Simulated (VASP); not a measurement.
The system is MnV.

```xyz
2
Lattice="2.8714 0.0000 0.0000 0.0000 2.8714 0.0000 0.0000 0.0000 2.8714" Properties=species:S:1:pos:R:3 pbc="T T T"
Mn    0.0000    0.0000    0.0000
V     1.4357    1.4357    1.4357
```

- Program: VASP 6.6.1
- Task: relaxation of cell and atoms
- Functional: PBE
- Dispersion: D3(BJ)
- Potentials or basis: VASP PAW PBE potentials, release 64 (Mn_pv, V_sv)
- Cutoff: 600 eV
- k mesh: 14 × 14 × 14
- Occupations: gaussian, width 0.1 eV
- Spin: no spin polarisation

At the start: pressure -7.3 GPa; volume 11.84 Å³/atom.

How do energy, volume and symmetry change on relaxing?

Over 6 steps the energy falls by 8.3 meV/atom and the volume is 11.49 Å³/atom (-3.0 %); space group Pm-3m (No. 221, to 0.05 Å).

The path:
```csv
step,energy change (eV),largest force (eV/Å),pressure (GPa),volume (Å³)
1,0.0000,0.0000,-7.34,23.68
2,0.0303,0.0000,14.23,21.86
3,-0.0166,0.0000,-0.13,22.98
4,-0.0166,0.0000,0.08,22.97
5,-0.0166,0.0000,-0.18,22.98
6,-0.0166,0.0000,0.01,22.97
```

Final structure:
```yaml
crystal:
  lattice:
    - [2.84268, 0.00000, 0.00000]
    - [0.00000, 2.84268, 0.00000]
    - [0.00000, 0.00000, 2.84268]
  atoms:
    - { symbol: Mn, position: [0.00000, 0.00000, 0.00000] }
    - { symbol: V, position: [0.50000, 0.50000, 0.50000] }
```

Caveat: pairwise dispersion overbinds metals, which lowers pressure and volume.

Timing: the PBE+D3(BJ) cell relaxation behind this (2 atoms in its input) took 2.6 min on one MPI rank of Intel Xeon Platinum 8559C (Emerald Rapids). The command was `mpirun -np 1 vasp_std > vasp.out`. The host was shared with other jobs.
